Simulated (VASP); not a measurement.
# CaF2 (Fluorite) (Fm-3m) in VASP: further runs

CaF2 (Fluorite) is run at these levels: PBE; tasks: single point.

All numbers are computed with VASP 6.6.1; they aren't measurements. Logs are shortened: lines on timing, memory, paths and dates and some standing lists are left out, and cuts for length are marked.

## Step 1: The cell of the first run

The structure is cubic, space group Fm-3m (No. 225). The conventional cell has a = 5.462 Å, b = 5.462 Å, c = 5.462 Å, α = 90.00°, β = 90.00°, γ = 90.00°. Ca (site symmetry m-3m) has 8 F at 2.37 Å within 3.1 Å. F (site symmetry -43m) has 4 Ca at 2.37 Å and 6 F at 2.73 Å within 3.1 Å.

## Step 2: Single point, PBE

File INCAR:

```
SYSTEM = CaF2
ALGO     = Normal         ! electronic algorithm
EDIFF    = 1E-7           ! SCF threshold, eV
ENCUT    = 520            ! plane-wave cutoff, eV
GGA      = PE             ! functional
ISIF     = 2              ! what is computed and relaxed
ISMEAR   = -1             ! smearing method
LASPH    = .TRUE.         ! aspherical terms in the spheres
LCHARG   = .FALSE.        ! write CHGCAR
LREAL    = .FALSE.        ! projectors in reciprocal space
LWAVE    = .FALSE.        ! write WAVECAR
NBANDS   = 60             ! bands
NELM     = 60             ! most SCF steps
PREC     = Accurate       ! precision mode
SIGMA    = 0.02           ! smearing width, eV
```

File KPOINTS:

```
k-points
0
G
  4 4 4
  0 0 0
```

File POSCAR:

```
CaF2
1.0
   -5.4620000000      0.0000000000      0.0000000000
    0.0000000000      0.0000000000      5.4620000000
    0.0000000000      5.4620000000      0.0000000000
Ca F
4 8
Direct
    0.0000000000      0.0000000000      0.0000000000
    0.5000000000      0.0000000000      0.5000000000
    0.5000000000      0.5000000000      0.0000000000
    0.0000000000      0.5000000000      0.5000000000
    0.7500000000      0.2500000000      0.2500000000
    0.2500000000      0.2500000000      0.7500000000
    0.2500000000      0.7500000000      0.2500000000
    0.7500000000      0.7500000000      0.7500000000
    0.2500000000      0.7500000000      0.7500000000
    0.7500000000      0.7500000000      0.2500000000
    0.7500000000      0.2500000000      0.7500000000
    0.2500000000      0.2500000000      0.2500000000
```

Potentials or basis: VASP PAW PBE potentials, release 64 (Ca_sv, F).

The run is started by

```bash
cat potpaw_PBE.64/Ca_sv/POTCAR potpaw_PBE.64/F/POTCAR > POTCAR
mpirun -np 1 vasp_std > vasp.out
```

OUTCAR:

```text
SYSTEM = CaF2
   EDIFF = 1E-7
   ENCUT = 520
   GGA = PE
   ISIF = 2
   ISMEAR = -1
   LASPH = .TRUE.
   LREAL = .FALSE.
   NELM = 60
   PREC = Accurate

 ion  position               nearest neighbor table
   1  0.000  0.000  0.000-   5 2.37   6 2.37   7 2.37   8 2.37   9 2.37  10 2.37  11 2.37  12 2.37

   2  0.500  0.000  0.500-   5 2.37   6 2.37   7 2.37   8 2.37   9 2.37  10 2.37  11 2.37  12 2.37

   3  0.500  0.500  0.000-   5 2.37   6 2.37   7 2.37   8 2.37   9 2.37  10 2.37  11 2.37  12 2.37

   4  0.000  0.500  0.500-   5 2.37   6 2.37   7 2.37   8 2.37   9 2.37  10 2.37  11 2.37  12 2.37

   5  0.750  0.250  0.250-   1 2.37   2 2.37   3 2.37   4 2.37
   6  0.250  0.250  0.750-   1 2.37   2 2.37   3 2.37   4 2.37
   7  0.250  0.750  0.250-   1 2.37   2 2.37   3 2.37   4 2.37
   8  0.750  0.750  0.750-   1 2.37   2 2.37   3 2.37   4 2.37
   9  0.250  0.750  0.750-   1 2.37   2 2.37   3 2.37   4 2.37
  10  0.750  0.750  0.250-   1 2.37   2 2.37   3 2.37   4 2.37
  11  0.750  0.250  0.750-   1 2.37   2 2.37   3 2.37   4 2.37
  12  0.250  0.250  0.250-   1 2.37   2 2.37   3 2.37   4 2.37

  LATTYP: Found a simple cubic cell.
 ALAT       =     5.4620000000

  Lattice vectors:

 A1 = (  -5.4620000000,   0.0000000000,   0.0000000000)
 A2 = (   0.0000000000,   0.0000000000,   5.4620000000)
 A3 = (   0.0000000000,   5.4620000000,   0.0000000000)

Analysis of symmetry for initial positions (statically):
=====================================================================
 Subroutine PRICEL returns following result:

  LATTYP: Found a face centered cubic cell.
 ALAT       =     5.4620000000

  Lattice vectors:

 A1 = (  -2.7310000000,   0.0000000000,  -2.7310000000)
 A2 = (  -2.7310000000,   2.7310000000,   0.0000000000)
 A3 = (   0.0000000000,   2.7310000000,  -2.7310000000)

   4 primitive cells build up your supercell.

 Routine SETGRP: Setting up the symmetry group for a
 simple cubic supercell.

 Subroutine GETGRP returns: Found 48 space group operations
 (whereof 48 operations were pure point group operations)
 out of a pool of 48 trial point group operations.

The static configuration has the point symmetry O_h .

Analysis of symmetry for dynamics (positions and initial velocities):
=====================================================================
 Subroutine PRICEL returns following result:

  LATTYP: Found a face centered cubic cell.
 ALAT       =     5.4620000000

  Lattice vectors:

 A1 = (  -2.7310000000,   0.0000000000,  -2.7310000000)
 A2 = (  -2.7310000000,   2.7310000000,   0.0000000000)
 A3 = (   0.0000000000,   2.7310000000,  -2.7310000000)

   4 primitive cells build up your supercell.

 Routine SETGRP: Setting up the symmetry group for a
 simple cubic supercell.

 Subroutine GETGRP returns: Found 48 space group operations
 (whereof 48 operations were pure point group operations)
 out of a pool of 48 trial point group operations.

The dynamic configuration has the point symmetry O_h .

 Subroutine INISYM returns: Found 48 space group operations
 (whereof 48 operations are pure point group operations),
 and found     4 'primitive' translations

----------------------------------------------------------------------------------------

                                     Primitive cell

  volume of cell :      40.7376

  direct lattice vectors                    reciprocal lattice vectors
    -2.731000000  0.000000000 -2.731000000    -0.183083120 -0.183083120 -0.183083120
    -2.731000000  2.731000000  0.000000000    -0.183083120  0.183083120  0.183083120
     0.000000000  2.731000000 -2.731000000     0.183083120  0.183083120 -0.183083120

  length of vectors
     3.862217239  3.862217239  3.862217239     0.317109265  0.317109265  0.317109265

  position of ions in fractional coordinates (direct lattice)
     0.000000000  0.000000000  0.000000000
     0.250000000  0.250000000  0.250000000
     0.750000000  0.750000000  0.750000000

  ion indices of the primitive-cell ions
   primitive index   ion index
                 1           1
                 2           5
                 3           9

----------------------------------------------------------------------------------------

 KPOINTS: k-points

Automatic generation of k-mesh.
 Grid dimensions read from file:
 generate k-points for:    4    4    4

 Generating k-lattice:

  Cartesian coordinates                     Fractional coordinates (reciprocal lattice)
    -0.045770780  0.000000000  0.000000000     0.250000000  0.000000000  0.000000000
     0.000000000  0.000000000  0.045770780     0.000000000  0.250000000  0.000000000
     0.000000000  0.045770780  0.000000000     0.000000000  0.000000000  0.250000000

  Length of vectors
     0.045770780  0.045770780  0.045770780

  Shift w.r.t. Gamma in fractional coordinates (k-lattice)
     0.000000000  0.000000000  0.000000000

 Subroutine IBZKPT returns following result:
 ===========================================

 Found     10 irreducible k-points:

 Following reciprocal coordinates:
            Coordinates               Weight
  0.000000  0.000000  0.000000      1.000000
  0.250000  0.000000  0.000000      6.000000
  0.500000  0.000000  0.000000      3.000000
  0.250000  0.250000  0.000000     12.000000
  0.500000  0.250000  0.000000     12.000000
  0.500000  0.500000  0.000000      3.000000
  0.250000  0.250000  0.250000      8.000000
  0.500000  0.250000  0.250000     12.000000
  0.500000  0.500000  0.250000      6.000000
  0.500000  0.500000  0.500000      1.000000
   k-points           NKPTS =     10   k-points in BZ     NKDIM =     10   number of bands    NBANDS=     60
   number of dos      NEDOS =    301   number of ions     NIONS =     12
   total plane-waves  NPLWV =  74088
   dimension x,y,z NGX =    42 NGY =   42 NGZ =   42
   dimension x,y,z NGXF=    84 NGYF=   84 NGZF=   84
   ions per type =               4   8
   NGX,Y,Z   is equivalent  to a cutoff of  12.78, 12.78, 12.78 a.u.
   NGXF,Y,Z  is equivalent  to a cutoff of  25.57, 25.57, 25.57 a.u.
 SYSTEM =  CaF2
   PREC   = accura    normal or accurate (medium, high low for compatibility)
   ISTART =      0    job   : 0-new  1-cont  2-samecut
   ICHARG =      2    charge: 1-file 2-atom 10-const
   ISPIN  =      1    spin polarized calculation?
   LNONCOLLINEAR =      F non collinear calculations
   LSORBIT =      F    spin-orbit coupling
   LASPH  =      T    aspherical Exc in radial PAW
   ENCUT  =  520.0 eV  38.22 Ry    6.18 a.u.  10.16 10.16 10.16*2*pi/ulx,y,z
   NELM   =     60;   NELMIN=  2; NELMDL= -5     # of ELM steps
   EDIFF  = 0.1E-06   stopping-criterion for ELM
   LREAL  =      F    real-space projection
   EDIFFG = 0.1E-05   stopping-criterion for IOM
   NSW    =      0    number of steps for IOM
   IBRION =     -1    ionic relax: 0-MD 1-quasi-New 2-CG
   NFREE  =      0    steps in history (QN), initial steepest desc. (CG)
   ISIF   =      2    stress and relaxation
   ISYM   =      2    0-nonsym 1-usesym 2-fastsym
   POTIM  = 0.5000    time-step for ionic-motion
   TEBEG  =    0.0;   TEEND  =   0.0 temperature during run
   PSTRESS=    0.0 pullay stress
   NELECT =      96.0000    total number of electrons
   NUPDOWN=      -1.0000    fix difference up-down
   EMIN   =  10.00;   EMAX   =-10.00  energy-range for DOS
   EFERMI =   0.00;   METHOD = LEGACY
   ISMEAR =    -1;   SIGMA  =   0.02  broadening in eV -4-tet -1-fermi 0-gaus
   EFERMI_NEDOS =   21; number of points for ismear=-14 and -15
   IALGO  =     38    algorithm
   IMIX   =      4    mixing-type and parameters
     AMIX     =   0.40;   BMIX     =  1.00
     AMIX_MAG =   1.60;   BMIX_MAG =  1.00
  volume/ion in A,a.u.               =      13.58        91.64
  Fermi-wavevector in a.u.,A,eV,Ry     =   1.372398  2.593457 25.626266  1.883477
  Thomas-Fermi vector in A             =   2.498009
   LORBIT       =      0    0 simple, 1 ext, 2 COOP (PROOUT), +10 PAW based schemes
   GGA     = PE    functional components
[... 5 lines left out ...]
 non-spin polarized calculation
  energy-cutoff  :      520.00
  volume of cell :      162.95
 maximum number of plane-waves:      4428
 NGX is ok and might be reduce to    42
   NGX = 21   NGY = 21   NGZ = 21

 number of electron      96.0000016 magnetization

 Free energy of the ion-electron system (eV)
  ---------------------------------------------------
  ext. energy  EPLUGINS =         0.00000000
  ---------------------------------------------------
  free energy    TOTEN  =       -69.31667160 eV

  energy without entropy =      -69.31667160  energy(sigma->0) =      -69.31667160

 E-fermi :  -0.4056     XC(G=0):  -9.6314

 val. band max:       -0.9676876940   @ k =   0.0000   0.0000   0.0000
 cond. band min:       6.3101583785   @ k =   0.0000   0.0000   0.0000
 fundamental gap:      7.2778460726
 Fermi energy:        -0.4055651215

 k-point     1 :       0.0000    0.0000    0.0000
  band No.  band energies     occupation
      1     -36.9940      2.00000
      2     -36.9496      2.00000
      3     -36.9496      2.00000
      4     -36.9496      2.00000
      5     -21.2325      2.00000
      6     -21.2325      2.00000
[... 52 lines left out ...]
     59       9.1126      0.00000
     60       9.1126      0.00000

 k-point     2 :       0.2500    0.0000    0.0000
  band No.  band energies     occupation
      1     -36.9875      2.00000
      2     -36.9561      2.00000
      3     -36.9496      2.00000
      4     -36.9496      2.00000
      5     -21.1906      2.00000
      6     -21.1377      2.00000
[... 493 lines left out ...]
     59       8.8018      0.00000
     60       8.8018      0.00000

 k-point    10 :       0.5000    0.5000    0.5000
  band No.  band energies     occupation
      1     -36.9606      2.00000
      2     -36.9606      2.00000
      3     -36.9606      2.00000
      4     -36.9606      2.00000
      5     -21.0252      2.00000
      6     -21.0252      2.00000
[... 52 lines left out ...]
     59       8.7763      0.00000
     60       8.7763      0.00000

------------------------ aborting loop because EDIFF is reached ----------------------------------------

  FORCE on cell =-STRESS in cart. coord.  units (eV):
  Direction    XX          YY          ZZ          XY          YZ          ZX
  --------------------------------------------------------------------------------------
  -------------------------------------------------------------------------------------
  Total        2.5091060      2.5091060      2.5091060      0.0000000      0.0000000     -0.0000000
  in kB       24.6703044     24.6703044     24.6703044      0.0000000      0.0000000     -0.0000000
  external PRESSURE =      24.6703044 kB  Pullay stress =       0.0000000 kB

 VOLUME and BASIS-vectors are now :
 -----------------------------------------------------------------------------
  energy-cutoff  :      520.00
  volume of cell :      162.95
      direct lattice vectors                 reciprocal lattice vectors
    -5.462000000  0.000000000  0.000000000    -0.183083120  0.000000000  0.000000000
     0.000000000  0.000000000  5.462000000     0.000000000  0.000000000  0.183083120
     0.000000000  5.462000000  0.000000000     0.000000000  0.183083120  0.000000000

 POSITION                                       TOTAL-FORCE (eV/Angst)
 -----------------------------------------------------------------------------------
      0.00000      0.00000      0.00000        -0.000000      0.000000      0.000000
     -2.73100      2.73100      0.00000        -0.000000      0.000000      0.000000
     -2.73100      0.00000      2.73100        -0.000000      0.000000      0.000000
      0.00000      2.73100      2.73100        -0.000000      0.000000      0.000000
     -4.09650      1.36550      1.36550         0.000000      0.000000     -0.000000
     -1.36550      4.09650      1.36550         0.000000      0.000000     -0.000000
     -1.36550      1.36550      4.09650         0.000000      0.000000     -0.000000
     -4.09650      4.09650      4.09650        -0.000000     -0.000000     -0.000000
     -1.36550      4.09650      4.09650        -0.000000      0.000000      0.000000
     -4.09650      1.36550      4.09650        -0.000000     -0.000000      0.000000
     -4.09650      4.09650      1.36550         0.000000      0.000000     -0.000000
     -1.36550      1.36550      1.36550        -0.000000     -0.000000      0.000000
 -----------------------------------------------------------------------------------
    total drift:                               -0.000000      0.000000      0.000000

  FREE ENERGIE OF THE ION-ELECTRON SYSTEM (eV)
  ---------------------------------------------------
  free  energy   TOTEN  =       -69.3166715965 eV

  energy  without entropy=      -69.3166715965  energy(sigma->0) =      -69.31667160
```

Wall time 2 min (1 thread of AMD EPYC 7R43 (Zen 3), shared host); peak memory 0.25 GiB.

What came out:

| Property | Result |
| --- | --- |
| Free energy | -69.3167 eV |
| Pressure | 2.5 GPa |
| Band gap on the k mesh | 7.28 eV |

Levels at points of the mesh, in eV from the valence-band top:
| k point | band 46 | band 47 | band 48 | band 49 | band 50 | band 51 |
| --- | --- | --- | --- | --- | --- | --- |
| (0.00, 0.00, 0.00) | 0.00 | 0.00 | 0.00 | 7.28 | 8.12 | 8.12 |
| (0.50, 0.00, 0.00) | -0.26 | -0.09 | -0.09 | 8.44 | 8.44 | 8.61 |
| (0.50, 0.50, 0.00) | -0.21 | -0.21 | -0.21 | 8.76 | 8.76 | 8.76 |
| (0.50, 0.50, 0.50) | -0.84 | -0.84 | -0.84 | 9.38 | 9.38 | 9.38 |

A hybrid or GW would open this gap; PBE tends to underestimate it.

## Step 3: Single point, PBE

File INCAR:

```
PREC = Accurate
ENCUT = 520
EDIFF = 1E-6
ISMEAR = -1
SIGMA = 0.02
LREAL = Auto
LASPH = True
NELM = 80
ALGO = Normal
ISIF = 2
LWAVE = False
LCHARG = True
GGA = PE
LELF = True
LVHAR = True
NBANDS = 114
```

File KPOINTS:

```
Automatic mesh
0
Gamma
  4 4 4
```

File POSCAR:

```
CaF2
1.0
    5.4620000000      0.0000000000      5.4620000000
    0.0000000000      5.4620000000      5.4620000000
   -5.4620000000     -5.4620000000      0.0000000000
Ca F
8 16
Direct
    0.0000000000      0.0000000000      0.5000000000
    0.0000000000      0.0000000000      0.0000000000
    0.5000000000      0.0000000000      0.5000000000
    0.5000000000      0.0000000000      0.0000000000
    0.0000000000      0.5000000000      0.5000000000
    0.0000000000      0.5000000000      0.0000000000
    0.5000000000      0.5000000000      0.5000000000
    0.5000000000      0.5000000000      0.0000000000
    0.1250000000      0.1250000000      0.3750000000
    0.1250000000      0.1250000000      0.8750000000
    0.6250000000      0.1250000000      0.3750000000
    0.6250000000      0.1250000000      0.8750000000
    0.1250000000      0.6250000000      0.3750000000
    0.1250000000      0.6250000000      0.8750000000
    0.6250000000      0.6250000000      0.3750000000
    0.6250000000      0.6250000000      0.8750000000
    0.3750000000      0.3750000000      0.1250000000
    0.3750000000      0.3750000000      0.6250000000
    0.8750000000      0.3750000000      0.1250000000
    0.8750000000      0.3750000000      0.6250000000
    0.3750000000      0.8750000000      0.1250000000
    0.3750000000      0.8750000000      0.6250000000
    0.8750000000      0.8750000000      0.1250000000
    0.8750000000      0.8750000000      0.6250000000
```

Potentials or basis: VASP PAW PBE potentials, release 64 (Ca_sv, F).

The run is started by

```bash
cat potpaw_PBE.64/Ca_sv/POTCAR potpaw_PBE.64/F/POTCAR > POTCAR
mpirun -np 1 vasp_std > vasp.out
```

Run time: 13 min. Hardware: 1 thread of AMD EPYC 7R43 (Zen 3), shared host; peak memory 0.53 GiB.

Results (log left out):

```
Free energy            : -138.6469 eV
Pressure               : 2.5 GPa
Band gap on the k mesh : 7.28 eV
```

Levels at points of the mesh, in eV from the valence-band top:
| k point | band 94 | band 95 | band 96 | band 97 | band 98 | band 99 |
| --- | --- | --- | --- | --- | --- | --- |
| (0.00, 0.00, 0.00) | 0.00 | 0.00 | 0.00 | 7.28 | 8.12 | 8.12 |
| (0.50, 0.00, 0.00) | -0.41 | -0.41 | -0.41 | 8.55 | 8.55 | 8.55 |
| (0.50, 0.50, 0.00) | -0.21 | -0.09 | -0.09 | 8.44 | 8.44 | 8.61 |

A k mesh can miss the band edges. A hybrid or GW would open this gap; PBE tends to underestimate it.
